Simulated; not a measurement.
## ZnO: a jump of H

Method: DFT PBE, scalar-relativistic, plane waves, PAW. Settings: 420 eV cutoff, 3×3×3 k-mesh, Gaussian smearing of 0.02 eV, no spin polarisation.

Host crystal, relaxed:

```xyz
4
Lattice="3.2794 0.0000 0.0000 -1.6397 2.8400 0.0000 0.0000 0.0000 5.2932" Properties=species:S:1:pos:R:3 pbc="T T T"
Zn    1.6397    0.9467    2.6498
Zn    0.0000    1.8934    0.0032
O     1.6397    0.9467    4.6565
O     0.0000    1.8934    2.0099
```

In a supercell of 12 host sites with charge -1, interstitial H hops to an equivalent place, moving 2.65 Å between the relaxed ends. Climbing-image nudged elastic band at fixed cell with images 0 (start) to 6 (end), the path measured over all atoms, converged to 0.05 eV/Å; the order of the saddle wasn't checked, and the small cell leaves errors of about a tenth of an eV. Zero-point motion and tunnelling, which matter for H, are left out.

Supercell rows in host cell vectors: 0 0 1; -2 -1 0; 1 -1 0. H was set at (0.000, 0.000, 0.458) of the host cell.

At the relaxed start H has 3 Zn at 1.81 Å.

(1) What barrier does the band give, and what surrounds the atom at the top?

Answers

(1) 0.42 eV at image 3, where H has 3 Zn at 1.99 Å, 3 O at 2.21 Å, 3 Zn at 2.41 Å.

Cost: 1 run of about 9.3 core-minutes, on Arm Neoverse V2 (shared hosts).